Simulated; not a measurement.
# Comparing deformations in NaCuO2

The calculation used DFT PBE+U, scalar-relativistic, plane waves, PAW. Settings: plane waves to 420 eV, k-mesh 12×12×6 (Γ-centred), Gaussian smearing 0.05 eV. U_eff on d shells: Cu 4 eV. No spin polarisation. Energies are free energies at this smearing, counted from the undisturbed cell; pressure is positive in compression.

The starting cell (relaxed at this level; it needn't be the usual structure):

```
Na Cu O
1.0
     3.31859   -1.39072   -0.08364
     3.31859    1.39072   -0.08364
    -3.39879    0.00000    5.37213
Na Cu O
1 1 2
Direct
  0.50000 0.50000 0.50000
  0.00000 0.00000 0.00000
  0.65209 0.65209 0.23073
  0.34791 0.34791 0.76927
```

The cell is strained by ε times a Voigt pattern (xx, yy, zz, yz, xz, xy; engineering shear) with fractional coordinates fixed. τ = (1/V0) dE/dε comes from the stress tensor. Of each scan, only the three points used here are listed.

| pattern | ε | τ (GPa) |
| --- | --- | --- |
| (0, 0, 1, 0, 0, 0) | -0.0100 | -2.35 |
| (0, 0, 1, 0, 0, 0) | 0.0000 | 0.00 |
| (0, 0, 1, 0, 0, 0) | 0.0100 | 2.26 |
| (0, 0, 0, 0, 0, 1) | -0.0150 | -0.281 |
| (0, 0, 0, 0, 0, 1) | 0.0000 | 0.000 |
| (0, 0, 0, 0, 0, 1) | 0.0150 | 0.281 |

Problem. Which constants do the scans give, and which deformation costs least for the same size of strain tensor?

Solution. The slope dτ/dε at zero (parabola through three points) is pᵀCp: (0, 0, 1, 0, 0, 0) gives C33 = 231 GPa; (0, 0, 0, 0, 0, 1) gives C66 = 18.7 GPa. The size of the strain tensor, ε:ε, is ε² times 1.0, 0.5. Per unit of it the stiffnesses are 231, 37.5 GPa, so (0, 0, 0, 0, 0, 1) is the softest of these: at ε:ε = (1 %)² the quadratic term costs 0.14 meV/atom against 0.88 for the stiffest. These are clamped-ion values.

Forces appear on the atoms along this scan, and letting them relax would lower the energy and soften the response.

Cost: 14 runs of about 8.7 core-minutes in all, on Arm Neoverse V1 (shared hosts).